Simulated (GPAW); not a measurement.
# BiO (R3m) in GPAW: convergence with convergence criteria

Aim: find how far convergence criteria must go before the results for BiO settle, at PBE. This setting moves, with any that are tied to it; all else stays.

All numbers are computed with GPAW 26.7.0; they aren't measurements. Logs are shortened: lines on timing, memory, paths and dates and some standing lists are left out, and cuts for length are marked. The log counts tension as positive stress, the text compression.

## Step 1: Starting point

It takes space group R3m (No. 160, trigonal). Conventional cell: a = 4.000 Å, b = 4.000 Å, c = 9.367 Å, α = 90.00°, β = 90.00°, γ = 120.00°. Bi (site symmetry 3m) is surrounded by 4 O at 2.41 to 2.44 Å. Around O (site symmetry 3m) lie 4 Bi at 2.41 to 2.44 Å.

The cell comes from a database or a generator and needn't be the stable form of this composition.

## Step 2: With convergence criteria density=0.001 energy=0.01 eigenstates=0.0001

run.py

```python
from ase.dft.bandgap import bandgap
from ase.io import read, write
from ase.units import GPa
from gpaw import GPAW, PW

atoms = read('BiO.xyz')

calc = GPAW(mode=PW(800),
            xc='PBE',
            kpts={'size': (5, 5, 5), 'gamma': True},
            occupations={'name': 'fermi-dirac', 'width': 0.05},
            nbands=20,
            convergence={'density': 0.001, 'energy': 0.01, 'eigenstates': 0.0001},
            maxiter=100,
            txt='gpaw.txt')
atoms.calc = calc
energy = atoms.get_potential_energy()
forces = atoms.get_forces()
stress = atoms.get_stress()
calc.write('gs.gpw')
write('result.traj', atoms)
print(f'Energy: {energy:.6f} eV')
print('Forces (eV/A):')
print(forces.round(4))
print('Stress (GPa):', (stress / GPa).round(3))
print('Fermi level:', round(calc.get_fermi_level(), 4), 'eV')
print(f'Gap: {bandgap(calc)[0]:.4f} eV, direct: {bandgap(calc, direct=True)[0]:.4f} eV')
```

BiO.xyz

```xyz
2
Lattice="1.9998985427 1.1546419620 3.1223286876 -1.9998985427 1.1546419620 3.1223286876 0.0000000000 -2.3092839240 3.1223286876" Properties=species:S:1:pos:R:3 pbc="T T T"
Bi     0.0000000000      0.0000000000      0.0681167226
O      0.0000000000      0.0000000000      2.5078044446
```

Potentials or basis: GPAW PAW data sets (gpaw-data 1.2.1), pw.

Command:

```sh
$ OMP_NUM_THREADS=1 python run.py
```

Wall time 11 s (1 thread of Arm Neoverse V2, shared host); peak memory 0.17 GiB.

Results:

```yaml
Free_energy: -10.8932 eV
Pressure: 0.1 GPa
Largest_force: 0.010 eV/Å
Band_gap_on_the_k_mesh: none (metal or under the smearing width)
```

## Step 3: With convergence criteria default

run.py, as its differences from that of step 2:

```diff
@@ -12,3 +12,2 @@
             nbands=20,
-            convergence={'density': 0.001, 'energy': 0.01, 'eigenstates': 0.0001},
             maxiter=100,
```

BiO.xyz is that of step 2.

Potentials or basis: GPAW PAW data sets (gpaw-data 1.2.1), pw.

Command:

```sh
$ OMP_NUM_THREADS=1 python run.py
```

It took 14 s on 1 thread of Arm Neoverse V2, shared host; peak memory 0.17 GiB.

Results (log left out):

| Quantity | Value |
| --- | --- |
| Free energy | -10.8932 eV |
| Pressure | 0.1 GPa |
| Largest force | 0.014 eV/Å |
| Band gap on the k mesh | none (metal or under the smearing width) |

## Step 4: With convergence criteria density=1e-05 energy=1e-05

run.py, as its differences from that of step 3:

```diff
@@ -12,2 +12,3 @@
             nbands=20,
+            convergence={'density': 1e-05, 'energy': 1e-05},
             maxiter=100,
```

BiO.xyz is that of step 3.

Command:

```sh
$ OMP_NUM_THREADS=1 python run.py
```

It took 16 s on 1 thread of Arm Neoverse V2, shared host; peak memory 0.17 GiB.

Results (log left out):

- Free energy: -10.8932 eV
- Pressure: 0.1 GPa
- Largest force: 0.014 eV/Å
- Band gap on the k mesh: none (metal or under the smearing width)

## Step 5: With convergence criteria density=1e-05 forces=0.0001

run.py, as its differences from that of step 4:

```diff
@@ -12,3 +12,3 @@
             nbands=20,
-            convergence={'density': 1e-05, 'energy': 1e-05},
+            convergence={'density': 1e-05, 'forces': 0.0001},
             maxiter=100,
```

BiO.xyz is that of step 4.

Command:

```sh
$ OMP_NUM_THREADS=1 python run.py
```

It took 16 s on 1 thread of Arm Neoverse V2, shared host; peak memory 0.17 GiB.

Results (log left out):

```yaml
Free_energy: -10.8932 eV
Pressure: 0.1 GPa
Largest_force: 0.014 eV/Å
Band_gap_on_the_k_mesh: none (metal or under the smearing width)
```

## Step 6: With convergence criteria density=1e-06 energy=1e-06 eigenstates=1e-10

run.py, as its differences from that of step 5:

```diff
@@ -12,3 +12,3 @@
             nbands=20,
-            convergence={'density': 1e-05, 'forces': 0.0001},
+            convergence={'density': 1e-06, 'energy': 1e-06, 'eigenstates': 1e-10},
             maxiter=100,
```

BiO.xyz is that of step 5.

Potentials or basis: GPAW PAW data sets (gpaw-data 1.2.1), pw.

Command:

```sh
$ OMP_NUM_THREADS=1 python run.py
```

gpaw.txt:

```text
__  _  _
 | _ |_)|_||  |
 |__||  | ||/\| - 26.7.0

Input parameters:
  mode=PW(ecut=800.0),
  convergence={'density': 1e-06, 'energy': 1e-06, 'eigenstates': 1e-10},
  kpts=MonkhorstPack(size=(5, 5, 5), gamma=True),
  maxiter=100,
  nbands=20,
  occupations=Occupations(name='fermi-dirac', width=0.05),
  xc=XC(name='PBE')

Diagonalizing LCAO Hamiltonian
Converting LCAO to pw mode

       O

       Bi

Atoms  # Å, Bohr magnetons
|   | symbol |        x |        y |        z |    initial magnetic moments |
|---|--------|----------|----------|----------|-----------------------------|
| 0 |     Bi | 0.000000 | 0.000000 | 0.068117 | ( 0.0000,  0.0000,  0.0000) |
| 1 |      O | 0.000000 | 0.000000 | 2.507804 | ( 0.0000,  0.0000,  0.0000) |

Unit cell  # Å
| periodic |         x |         y |        z |  lengths |    angles |
|----------|-----------|-----------|----------|----------|-----------|
|      yes |  1.999899 |  1.154642 | 3.122329 | 3.883520 | 61.990974 |
|      yes | -1.999899 |  1.154642 | 3.122329 | 3.883520 | 61.990974 |
|      yes |  0.000000 | -2.309284 | 3.122329 | 3.883520 | 61.990974 |

Number of symmetries: 6
Symmetry operations  # r_c * U_cc + t_c -> r_c
|   | kind |            matrix            |
|---|------|------------------------------|
| 0 |  E   |  1, 0, 0,  0, 1, 0,  0, 0, 1 |
| 1 |  σ   |  1, 0, 0,  0, 0, 1,  0, 1, 0 |
| 2 |  σ   |  0, 1, 0,  1, 0, 0,  0, 0, 1 |
| 3 |  C3  |  0, 1, 0,  0, 0, 1,  1, 0, 0 |
| 4 |  C3  |  0, 0, 1,  1, 0, 0,  0, 1, 0 |
| 5 |  σ   |  0, 0, 1,  0, 1, 0,  1, 0, 0 |

BZ-sampling:
  Number of BZ points: 125
  Number of IBZ points: 19

  Monkhorst-Pack size: [5, 5, 5]
  Monkhorst-Pack shift: [0, 0, 0]

K-points  # in reciprocal-cell coordinates
|     |                                coordinates |     weight |
|-----|--------------------------------------------|------------|
|   0 | (  0.00000000,   0.00000000,   0.00000000) | 0.00800000 |
|   1 | (  0.20000000,   0.00000000,  -0.20000000) | 0.04800000 |
|   2 | (  0.20000000,   0.00000000,   0.00000000) | 0.04800000 |
|   3 | (  0.20000000,   0.20000000,  -0.20000000) | 0.04800000 |
|   4 | (  0.20000000,   0.20000000,   0.00000000) | 0.04800000 |
|   5 | (  0.20000000,   0.20000000,   0.20000000) | 0.01600000 |
|   6 | (  0.40000000,  -0.20000000,  -0.20000000) | 0.04800000 |
|   7 | (  0.40000000,   0.00000000,  -0.40000000) | 0.04800000 |
|   8 | (  0.40000000,   0.00000000,  -0.20000000) | 0.09600000 |
|   9 | (  0.40000000,   0.00000000,   0.00000000) | 0.04800000 |
| ... |                                            |            |
|  18 | (  0.40000000,   0.40000000,   0.40000000) | 0.01600000 |

Plane wave coefficients: 2237
Cutoff: 800.0 eV

Spin-components: 1 (collinear spins)
Bands:           20
Projectors:      11
Spin-degeneracy: 2
Datatype:        complex128

Parallelization:
  kpt:    1
  domain: 1
  band:   1

Density:
  Valence electrons: 21.0
  Components: 1
  Grid points: [27 27 27]
  Charge: 0.0  # |e|

Potential:
  Grid points: [27 27 27]

species:
  Bi:
    name:    Bismuth
    Z:       83.0
    valence: 15
    core:    68
    charge:  0.0  # [|e|]
    compensation charges:
      type: gauss
      rc: 0.38  # [Å]
      lmax: 2
    cutoffs:
      filter: 2.23  # [Å]
      core: 2.33  # [Å]
    projectors
    | kind |    occ | energy [eV] | rcut [Å] |
    |------|--------|-------------|----------|
    |   6s |  2.000 |     -14.385 |    1.286 |
    |   6p |  3.000 |      -4.580 |    1.275 |
    |   5d | 10.000 |     -27.119 |    1.349 |
    |    s |        |      12.827 |    1.286 |
    |    p |        |      22.631 |    1.275 |
    |    d |        |       0.093 |    1.349 |

    Using partial waves for Bi as LCAO basis

  O:
    name:    Oxygen
    Z:       8.0
    valence: 6
    core:    2
    charge:  0.0  # [|e|]
    compensation charges:
      type: gauss
      rc: 0.21  # [Å]
      lmax: 2
    cutoffs:
      filter: 1.17  # [Å]
      core: 0.83  # [Å]
    projectors
    | kind |    occ | energy [eV] | rcut [Å] |
    |------|--------|-------------|----------|
    |   2s |  2.000 |     -23.961 |    0.688 |
    |   2p |  4.000 |      -9.029 |    0.598 |
    |    s |        |       3.251 |    0.688 |
    |    p |        |      18.182 |    0.598 |
    |    d |        |       0.000 |    0.619 |

    Using partial waves for O as LCAO basis

Reference energy: -586889.235254  # eV

eigensolver:
  PPCG
  Converge bands: occupied
  niter=2

density mixing:
  MSR1-Mixer
  Pratt-step length: 0.05
  Maximum mixing coefficient: 0.75
  Old densities: 10
  SVD Regularization: 0.005
  Good broyden scale: 1.0
  Trust region scale: 1.0
  Backstep threshold: 4.0
  History deletion threshold: 6.0
  Fourier metric: weight=20.0, sigma=0.015

occupation numbers:
  Fermi-Dirac:
    width: 0.0500  # eV

poisson solver:
  ecut: 6400.0  # eV

xc functional:
  name: PBE with 2 nearest neighbor stencil

convergence criteria:
- Maximum integral of absolute [dens]ity change: 1e-06 electrons / valence electron
- Maximum [total energy] change in last 3 cyles: 1e-06 eV / valence electron
- Maximum integral of absolute [eigenst]ate change: 1e-10 eV^2 / valence electron
maximum number of iterations: 100

SCF iterations
|iter     | |      energy | eigst |  dens |
|---------|-|-------------|-------|-------|
|iter:   1| |  -12.864846 | -0.29 |       |
|iter:   2| |  -12.151294 | -2.16 | -0.98 |
|iter:   3| |  -10.912987 | -1.50 | -1.05 |
|iter:   4| |  -10.891088 | -2.94 | -1.63 |
|iter:   5| |  -10.889538 | -3.34 | -1.80 |
|iter:   6| |  -10.888407 | -4.50 | -2.56 |
|iter:   7| |  -10.888497 | -5.08 | -3.03 |
|iter:   8| |  -10.888497 | -6.43 | -3.57 |
|iter:   9| |  -10.888497c| -7.42 | -4.56 |
|iter:  10| |  -10.888497c| -8.36 | -4.98 |
|iter:  11| |  -10.888497c|-10.35c| -5.94 |
|iter:  12| |  -10.888497c|-10.33c| -6.33c|

Converged in 12 steps
Energy contributions relative to reference atoms: (reference = -586889.235254)

Energy contributions:
  Kinetic:          27.102400
  Coulomb:         -26.159277
  Zero:             -1.374176
  External:          0.000000
  Xc:              -10.452723
  Entropy:          -0.009441
  Spinorbit:         0.000000
  ----------------------------
  Free energy:     -10.893218
  Extrapolated:    -10.888497

dipole moment: (-0.000000, -0.000000, -36.099409)  # |e|*Ang

Fermi level: 6.568
Eigenvalues  # (at kpt = [0.000, 0.000, 0.000])
| band index |      eig [eV] | occ [0-2] |
|------------|---------------|-----------|
|          0 |       -17.328 |     2.000 |
|        ... |               |           |
|          2 |       -17.311 |     2.000 |
|          3 |       -17.283 |     2.000 |
|          4 |       -17.283 |     2.000 |
|          5 |       -12.884 |     2.000 |
|          6 |        -3.493 |     2.000 |
|          7 |         2.363 |     2.000 |
[... 8 lines left out ...]
|         16 |        17.098 |     0.000 |
|         17 |        18.707 |     0.000 |
|        ... |               |           |
|         19 |        18.728 |     0.000 |

No gap
No difference between direct/indirect transitions

Forces  # eV/Ang
|        x |        y |        z |
|----------|----------|----------|
|  0.00000 |  0.00000 |  0.01360 |  # Bi   0
| -0.00000 | -0.00000 | -0.01360 |  # O    1

Stress tensor  # eV/Ang^3
|         x |         y |         z |
|-----------|-----------|-----------|
|  0.000796 | -0.000000 |  0.000000 |
| -0.000000 |  0.000796 |  0.000000 |
|  0.000000 |  0.000000 | -0.003603 |

# Writing to gs.gpw (mode='')
```

stdout:

```text
Energy: -10.888497 eV
Forces (eV/A):
[[ 0.      0.      0.0136]
 [-0.     -0.     -0.0136]]
Stress (GPa): [ 0.128  0.128 -0.577  0.     0.    -0.   ]
Fermi level: 6.5677 eV
Gap: 0.0000 eV, direct: 0.0000 eV
```

It took 18 s on 1 thread of Arm Neoverse V2, shared host; peak memory 0.17 GiB.

Results:

```
Free energy            : -10.8932 eV
Pressure               : 0.1 GPa
Largest force          : 0.014 eV/Å
Band gap on the k mesh : none (metal or under the smearing width)
```

## Step 7: The series at a glance

| convergence criteria | energy less the tightest run, at zero smearing (meV/atom) | largest force (eV/Å) | SCF cycles | CPU time (s) | peak memory (GiB) |
| --- | --- | --- | --- | --- | --- |
| density=0.001 energy=0.01 eigenstates=0.0001 | 0.00 | 0.010 | 7 | 11 | 0.17 |
| default | 0.00 | 0.014 | 9 | 14 | 0.17 |
| density=1e-05 energy=1e-05 | 0.00 | 0.014 | 11 | 16 | 0.17 |
| density=1e-05 forces=0.0001 | 0.00 | 0.014 | 12 | 16 | 0.17 |
| density=1e-06 energy=1e-06 eigenstates=1e-10 | 0.00 | 0.014 | 12 | 18 | 0.17 |

Against the tightest run, the energy stays within 1 meV/atom from density=0.001 energy=0.01 eigenstates=0.0001 on; the largest force stays within 0.005 eV/Å from density=0.001 energy=0.01 eigenstates=0.0001 on. The tightest run that finished is the yardstick and may itself not be fully converged.

Caveats: all runs use coarse meshes; spin-orbit coupling is left out, which moves the levels of the heavy elements; an odd number of electrons without spin polarisation forces a metal; a magnetic or distorted state may lie lower.
